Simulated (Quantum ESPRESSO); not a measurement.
**Te3As2 (Kalgoorlieite) under changes of volume**

One of the cells (28.453 Å³/atom); the others are scaled copies at fixed shape and fractional positions:

```
Te As
1.0
     7.17865   -2.00995    0.00000
     7.17865    2.00995    0.00000
    -0.88117    0.00000    9.85970
Te As
6 4
Direct
  0.62560 0.62560 0.96450
  0.37440 0.37440 0.03550
  0.22230 0.22230 0.66100
  0.77770 0.77770 0.33900
  0.97110 0.97110 0.71320
  0.02890 0.02890 0.28680
  0.38670 0.38670 0.55940
  0.61330 0.61330 0.44060
  0.79740 0.79740 0.85920
  0.20260 0.20260 0.14080
```

```yaml
Program: Quantum ESPRESSO 7.5
Functional: LDA
Potentials_or_basis: GBRV 1.5 LDA
Cutoff: 612 eV
Density_cutoff: 4898 eV
k_mesh: 5 × 5 × 2
Occupations: fermi-dirac, width 0.05 eV
Spin: no spin polarisation
```

```tsv
volume (Å³/atom)	energy over the lowest point (meV/atom)	pressure (GPa)	gap on the mesh (eV)
26.745	6.56	2.3	0.40
27.314	0.81	0.9	0.41
27.884	0.00	-0.4	0.41
28.453	3.61	-1.6	0.42
29.022	?	?	?
29.591	22.28	-3.6	0.42
30.160	36.55	-4.4	0.42
```

**Question.** What does the run at 29.022 Å³/atom give?

**Answer.** Energy over the lowest point 11.18 meV/atom; pressure -2.7 GPa; gap on the mesh 0.42 eV.

Worked out: A Birch-Murnaghan fit of order 3 (a polynomial in V^(-2/3)) to the other rows has its minimum at 27.70 Å³/atom with B0 = V·E''(V) = 63 GPa and B' = 4.4 at fixed shape and positions, which overstates the stiffness. It gives 11.18 meV/atom at 29.022 Å³/atom, against the run's 11.18, and -dE/dV = -2.6 GPa, against -2.7. A straight line through the other rows of the gap, of slope 0.156 eV per unit of ln V, gives 0.42 eV, against the run's 0.42.

Energies are extrapolated to zero smearing.

Caveats: spin-orbit coupling is left out, which moves the levels of the heavy elements; an odd mesh through Γ misses points on the zone boundary, where band edges often lie.

Timing: 7 timed runs behind this (LDA single point; inputs of 10 atoms) took 47 to 70 s of wall time each (median 67 s), on 2 MPI ranks of AMD EPYC 9R45 (Zen 5). Launch command: `OMP_NUM_THREADS=1 mpirun -n 2 pw.x -nk 2 -in pw.in > pw.out`. The hosts were shared with other jobs, which can slow a run.
